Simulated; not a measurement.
AlH3O3, one structure, two calculations

Cell: a computed structure from the Materials Project (it need not be an observed phase), taken as it stands.

```yaml
crystal:
  lattice:
    - [2.52335, -4.51584, 0.00000]
    - [2.52335, 4.51584, 0.00000]
    - [-0.04887, 0.00000, 4.78513]
  atoms:
    - { symbol: Al, position: [0.65006, 0.32170, 0.00318] }
    - { symbol: Al, position: [0.32170, 0.65006, 0.00318] }
    - { symbol: H, position: [0.78970, 0.01861, 0.71503] }
    - { symbol: H, position: [0.01861, 0.78970, 0.71503] }
    - { symbol: H, position: [0.41360, 0.41360, 0.58862] }
    - { symbol: H, position: [0.40622, 0.99240, 0.41027] }
    - { symbol: H, position: [0.99240, 0.40622, 0.41027] }
    - { symbol: H, position: [0.80568, 0.80568, 0.25779] }
    - { symbol: O, position: [0.59695, 0.99031, 0.77293] }
    - { symbol: O, position: [0.99031, 0.59695, 0.77293] }
    - { symbol: O, position: [0.35402, 0.35402, 0.78337] }
    - { symbol: O, position: [0.35544, 0.98621, 0.21174] }
    - { symbol: O, position: [0.98621, 0.35544, 0.21174] }
    - { symbol: O, position: [0.61437, 0.61437, 0.22320] }
```

Sites (sets of like atoms) are named by element and the number of their first atom in this list.

First run. Computed with an electronic-structure code: DFT, PBE, plane waves and PAW, scalar-relativistic, 420 eV cutoff, Γ-centred 6×6×5 k-points, Fermi–Dirac smearing 0.02 eV.

```json
{"site": "Al", "atom": "1", "V_zz (10²¹ V/m²)": "-0.46", "η": "0.54"}
{"site": "H3", "atom": "3", "V_zz (10²¹ V/m²)": "4.26", "η": "0.04"}
{"site": "H5", "atom": "5", "V_zz (10²¹ V/m²)": "3.65", "η": "0.05"}
{"site": "H6", "atom": "6", "V_zz (10²¹ V/m²)": "3.70", "η": "0.05"}
{"site": "H8", "atom": "8", "V_zz (10²¹ V/m²)": "3.93", "η": "0.01"}
{"site": "O9", "atom": "9", "V_zz (10²¹ V/m²)": "12.67", "η": "0.35"}
{"site": "O11", "atom": "11", "V_zz (10²¹ V/m²)": "10.91", "η": "0.40"}
{"site": "O12", "atom": "12", "V_zz (10²¹ V/m²)": "11.31", "η": "0.54"}
{"site": "O14", "atom": "14", "V_zz (10²¹ V/m²)": "11.62", "η": "0.38"}
```

Second run. The same atoms and settings, except that the gradients are read without the response of the frozen cores to their surroundings (frozen_core: stored), which the first run includes.

Q: Given the first result, estimate the second.

A: 

```tsv
site	atom	V_zz	η	change of V_zz
Al	1	-0.40	0.62	+0.06
H3	3	4.26	0.04	0.00
H5	5	3.65	0.05	0.00
H6	6	3.70	0.05	0.00
H8	8	3.93	0.01	0.00
O9	9	13.01	0.35	+0.34
O11	11	11.21	0.40	+0.30
O12	12	11.62	0.54	+0.31
O14	14	11.94	0.38	+0.32
```

The largest change of V_zz is on O9, from 12.67 to 13.01. In per cent, |V_zz| changes by 0 on H, +3 on O (all sites that start above 0.5).

Time and hardware: of two timed runs behind this (inputs of 14 atoms), the shorter needed 32 s of wall time and the longer 33 s, on one thread of Arm Neoverse V1. Launch command: `dft run input.yaml --threads 1 --pin off --max-ram 2560MiB --backend cpu --events-out ev --progress --plain --runs-dir out`. The hosts were shared, and the program was a development build.
